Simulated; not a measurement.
**InPd: the effect of functional**

InPd:

```
CELL_PARAMETERS angstrom
3.20509 0.00000 0.00000
0.00000 3.20509 0.00000
0.00000 0.00000 3.20509
ATOMIC_POSITIONS crystal
In 0.00000 0.00000 0.00000
Pd 0.50000 0.50000 0.50000
```

The cell comes from a database or a generator and needn't be the stable form of this composition.

The cell isn't the ideal one: volume scaled by 0.94.

Alike in all runs:

- Program: an electronic-structure code
- Task: single point
- Potentials or basis: all-electron LAPW, scalar-relativistic
- Cutoff: 263 eV (chosen from the basis error)
- Basis error allowed: 0.001 eV/atom
- k mesh: 8 × 8 × 8
- Occupations: fermi-dirac, width 0.05 eV
- Spin: no spin polarisation

Problem. One run gave: pressure 6.0 GPa. Which functional did it use?
A. LDA
B. r2SCAN
C. PBEsol

Solution. C.

```csv
functional,pressure (GPa)
LDA,1.4
PBEsol,6.0
r2SCAN,9.0
```

Runs at the PBE level aren't shown here.

Wall times with 2 atoms in the input: LDA single point, 19 s; PBEsol single point, 20 s; r2SCAN single point, 26 s. They ran on one thread of Arm Neoverse N1. The times give a sense of scale, and aren't a controlled comparison. The hosts were shared, and the program was a development build.
